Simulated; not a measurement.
The calculation used an electronic-structure code, DFT PBE, scalar-relativistic, plane waves, PAW. Settings: cutoff 420 eV, Γ-centred meshes spaced at most about 0.3 Å⁻¹, and about 0.25 Å⁻¹ or finer for metals (2π included), Gaussian smearing. No spin polarisation.

These are static total energies at zero pressure.

**Question.** Which of these relaxed structures of K3As is the lowest in energy?
A.

Space group Pm-3m (No. 221). a = 6.521 Å, b = 6.521 Å, c = 6.521 Å, α = 90.00°, β = 90.00°, γ = 90.00°
| atom | site | symmetry | x | y | z |
| --- | --- | --- | --- | --- | --- |
| K | 3d | 4/mm.m | 0.5000 | 0.0000 | 0.0000 |
| As | 1a | m-3m | 0.0000 | 0.0000 | 0.0000 |

B.

Space group Im-3m (No. 229). a = 6.788 Å, b = 6.788 Å, c = 6.788 Å, α = 90.00°, β = 90.00°, γ = 90.00°
| atom | site | symmetry | x | y | z |
| --- | --- | --- | --- | --- | --- |
| K | 6b | 4/mm.m | 0.5000 | 0.0000 | 0.0000 |
| As | 2a | m-3m | 0.0000 | 0.0000 | 0.0000 |

**Answer.** A. The other, B, lies 144 meV/atom higher. Forms: A anti-ReO3 type, Pm-3m; B Im-3m. Counting K atoms around As (those within 1.25 times the shortest such distance or 1.15 times the sum of covalent radii): A has As 6; B has As 6. Both come from invented guesses. Shaken at random and relaxed again, A came back. The lowest form computed isn't among them: it has the Na3As type, space group P6_3/mmc (No. 194), 38.5 Å³/atom, is reached from a Materials Project cell and lies 104 meV/atom below the best shown.

Cells without such a test can be saddle points. Some structure types and database cells were kept out of the candidates from the start, so a known form may be missing.
